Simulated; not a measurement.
# CsCl (Fm-3m), a vibration from a frozen displacement

These are results of an electronic-structure code, DFT r2SCAN, scalar-relativistic, plane waves, PAW, not measurements. The runs took a 500 eV cutoff, a Γ-centred 6×6×6 mesh and Gaussian smearing (0.05 eV). Spin–orbit coupling is left out, which matters for the heavy elements here. No spin polarisation. Energies are free energies at this smearing, counted from the undisturbed cell; pressure is positive in compression.

The undisturbed cell (as given, not relaxed at this level; it stands at -0.1 GPa; this rock-salt form isn't the usual structure):

```
Cs Cl
1.0
     0.00000    3.51000    3.51000
     3.51000    0.00000    3.51000
     3.51000    3.51000    0.00000
Cs Cl
1 1
Direct
  0.00000 0.00000 0.00000
  0.50000 0.50000 0.50000
```

Every Cl atom is moved by x along the Cartesian unit vector (0.000, -0.707, -0.707); the cell and all other atoms stay fixed. The cell's volume is 86.49 Å³; the moved atoms weigh 35.450 u together and the others 132.905 u. Some rows repeat others by symmetry and weren't run.

| x (Å) | ΔE (meV/cell) | total force on the moved atoms along the move (eV/Å) | pressure (GPa) |
| --- | --- | --- | --- |
| -0.5000 | 137.48 | 0.5943 | 0.9775 |
| -0.4375 | 103.25 | 0.5023 | 0.7255 |
| -0.3750 | 74.55 | 0.4171 | 0.5089 |
| -0.3125 | 50.99 | 0.3379 | 0.3272 |
| -0.2500 | 32.22 | 0.2636 | 0.1795 |
| -0.1875 | 17.94 | 0.1939 | 0.0653 |
| -0.1250 | 7.91 | 0.1274 | -0.0159 |
| -0.0625 | 1.97 | 0.0631 | -0.0644 |
| 0.0000 | 0.00 | 0.0000 | -0.0806 |
| 0.0625 | 1.97 | -0.0631 | -0.0644 |
| 0.1250 | 7.91 | -0.1274 | -0.0159 |
| 0.1875 | 17.94 | -0.1939 | 0.0653 |
| 0.2500 | 32.22 | -0.2636 | 0.1795 |
| 0.3125 | 50.99 | -0.3379 | 0.3272 |
| 0.3750 | 74.55 | -0.4171 | 0.5089 |
| 0.4375 | 103.25 | -0.5023 | 0.7255 |
| 0.5000 | 137.48 | -0.5943 | 0.9775 |

**Question.** What frequency belongs to this motion?

**Answer.** The force constant is k = −dF/dx = 1.009 eV/Å², from the parabola through x = -0.0625, 0 and 0.0625. In every cell the moved atoms swing against the rest, so the mass is μ = m₁m₂/(m₁ + m₂) = 27.985 u, and ν̃ = 521.5 cm⁻¹ × √(|k|/μ) = 99 cm⁻¹. To first order in x, and within 1 %, the force on every atom lies along the move and, within each of the two groups, in proportion to the atom's mass, so this is itself a mode at the zone centre of this cell, taken without macroscopic field (the transverse frequency in a polar insulator).

**Question.** How far does the harmonic law reach?

**Answer.** At x = -0.500 Å, kx²/2 = 126.15 meV against the computed 137.48 meV (+9.0 %): the well stiffens in this direction at large amplitude.

**Question.** The pressure changes with x². What does that say about the frequency under compression?

**Answer.** With E = k(V)x²/2, k ∝ V^(−2γ) and x scaling with the cell as V^(1/3), P − P0 = −∂E/∂V = (2γ − 2/3) ΔE/V. At x = 0.1250 Å, V(P − P0) = 86.49 × 0.06473 / 160.2 eV = 34.94 meV and ΔE = 7.91 meV, so γ = 1/3 + V(P − P0)/(2ΔE) = 2.54. This is the Grüneisen parameter of the motion under uniform scaling of the cell: shrinking the cell evenly by 1 % in volume raises the frequency by about 2.54 %.

Time and hardware: 7 of the runs behind this (r2SCAN single point; inputs of 2 atoms) needed 4.6 to 13 s of wall time each (median 11 s), on one thread of Arm Neoverse V1 or Intel Xeon Platinum 8259CL (Skylake/Cascade Lake). Launch command: `dft run input.yaml --threads 1 --pin off --max-ram 2560MiB --backend cpu --events-out ev --progress --plain --runs-dir out`. The hosts were shared with other jobs. The program was a development build.
